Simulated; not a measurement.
# NMR crystallography of ZrO₂: given against relaxed positions

Start: an entry of the Crystallography Open Database (COD).

Space group P2_1/c (No. 14); a = 5.1462, b = 5.2082, c = 5.3155 Å, β = 99.25°.

| site | Wyckoff | site symmetry | x | y | z |
| --- | --- | --- | --- | --- | --- |
| Zr | 4e | 1 | 0.2754 | 0.0395 | 0.2083 |
| O5 | 4e | 1 | 0.0700 | 0.3317 | 0.3447 |
| O9 | 4e | 1 | 0.4496 | 0.7569 | 0.4792 |

One atom of each set is listed.

Method: Kohn–Sham DFT, PBE, plane waves and PAW (field gradients read without the response of the frozen cores, which leaves them typically 4 to 6 % off), scalar-relativistic, 420 eV cutoff, Γ-centred 5×5×5 k-points, Fermi–Dirac smearing 0.02 eV.

The largest force at the start is 0.25 eV/Å. Relaxing the ions at fixed cell moves them by 0.035 Å at most (atom 7, O) and 0.023 Å rms.

```tsv
site	moved (Å)	first shell before	first shell after	V_zz before (10²¹ V/m²)	η before
Zr	0.017	7 O at 2.05–2.27 Å	7 O at 2.05–2.25 Å	5.24	0.22
O5	0.035	3 Zr at 2.05–2.16 Å	3 Zr at 2.05–2.17 Å	1.18	0.47
O9	0.009	4 Zr at 2.15–2.27 Å	4 Zr at 2.15–2.25 Å	1.07	0.63
```

(1) How do the gradients change?

Answers

(1) 

```csv
site,V_zz after,η after,change of V_zz
Zr,5.47,0.11,+0.23
O5,1.11,0.80,-0.07
O9,1.13,0.79,+0.06
```

The largest change of V_zz is on Zr, from 5.24 to 5.47. In per cent, |V_zz| changes by +4 on Zr, -6 to +6 on O (all sites that start above 0.5). Where |V_zz| stays above 0.1, η moves most on O5, from 0.47 to 0.80.

Without spin–orbit coupling (the program notes it for Zr) the gradients can shift by some per cent, and by up to a factor of two, as the program warns.
Before: At this cell the PBE pressure is 5 GPa, so with PBE the cell would grow if it were relaxed.
After: At this cell the principal stresses reach 6 GPa in size with PBE, which can matter for small gradients.

Cost: of two timed runs behind this (inputs of 12 atoms), the shorter took 16 s of wall time and the longer 57 s, on one thread of Intel Xeon Platinum 8488C (Sapphire Rapids). Launch command: `dft run input.yaml --threads 1 --pin off --max-ram 3072MiB --backend cpu --events-out ev --progress --plain --runs-dir out`. The hosts were shared, so the times are rough. The program was a development build.
